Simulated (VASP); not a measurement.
A run of VASP 6.6.1 is set up as follows.

The input INCAR:

```
SYSTEM = AlPt3
  PREC = Accurate
  ENCUT = 520
  EDIFF = 1E-7
  ISMEAR = 0
  SIGMA = 0.1
  LREAL = .FALSE.
  LASPH = .TRUE.
  NELM = 100
  ALGO = Normal
  ISIF = 2
  LWAVE = .FALSE.
  LCHARG = .TRUE.
  GGA = PE
  LELF = .TRUE.
  LVHAR = .TRUE.
  NBANDS = 24
```

The input KPOINTS:

```
Automatic mesh
0
G
  12 12 12
  0 0 0
```

POSCAR

```
AlPt3
1.0
    3.8628967144      0.0000000000      0.0000000000
    0.0000000000      3.8628967144      0.0000000000
    0.0000000000      0.0000000000      3.8628967144
Al Pt
1 3
Direct
    0.0000000000      0.0000000000      0.0000000000
    0.0000000000      0.5000000000      0.5000000000
    0.5000000000      0.5000000000      0.0000000000
    0.5000000000      0.0000000000      0.5000000000
```

Potentials or basis: VASP PAW PBE potentials, release 64 (Al, Pt).

Run with:

```sh
$ cat potpaw_PBE.64/Al/POTCAR potpaw_PBE.64/Pt/POTCAR > POTCAR
$ mpirun -np 1 vasp_std > vasp.out
```

Problem. Estimate the band gap on the k mesh.

Solution. None (metal or under the smearing width).

Problem. What does it give for the pressure?

Solution. 10.5 GPa.

The run has no spin-orbit coupling, so splittings on Pt are missing.

Time and hardware: the PBE single point behind this (4 atoms in its input) took 79 s of wall time on one MPI rank of Intel Xeon Platinum 8375C (Ice Lake). The host was shared with other jobs, which can slow a run.
